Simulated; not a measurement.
**PbSe: the effect of functional**

The system is PbSe.

```xyz
2
Lattice="3.8585 0.0000 0.0000 0.0000 3.8585 0.0000 0.0000 0.0000 3.8585" Properties=species:S:1:pos:R:3 pbc="T T T"
Pb    0.0000    0.0000    0.0000
Se    1.9293    1.9293    1.9293
```

Measurements of this composition are mostly on another form, of space group No. 225.

The cell isn't the ideal one: volume scaled by 1.06.

Alike in all runs:

| Item | Value |
| --- | --- |
| Program | unnamed code |
| Task | single point |
| Potentials or basis | all-electron LAPW, scalar-relativistic |
| Cutoff | 148 eV (chosen from the basis error) |
| Basis error allowed | 0.001 eV/atom |
| k mesh | 7 × 7 × 7 |
| Occupations | fermi-dirac, width 0.05 eV |
| Spin | no spin polarisation |

One run gave: pressure -6.8 GPa. Which functional did it use?
A. r2SCAN
B. LDA
C. PBEsol

B.

```tsv
functional	pressure (GPa)
LDA	-6.8
PBEsol	-5.4
r2SCAN	-3.3
```

Runs at the PBE level aren't shown here.

Wall-clock times with 2 atoms in the input: LDA single point, 6.9 s; PBEsol single point, 7.3 s; r2SCAN single point, 10 s. They ran on one thread of Arm Neoverse V1. The times give a sense of scale, and aren't a controlled comparison. The hosts were shared with other jobs. The program was a development build.
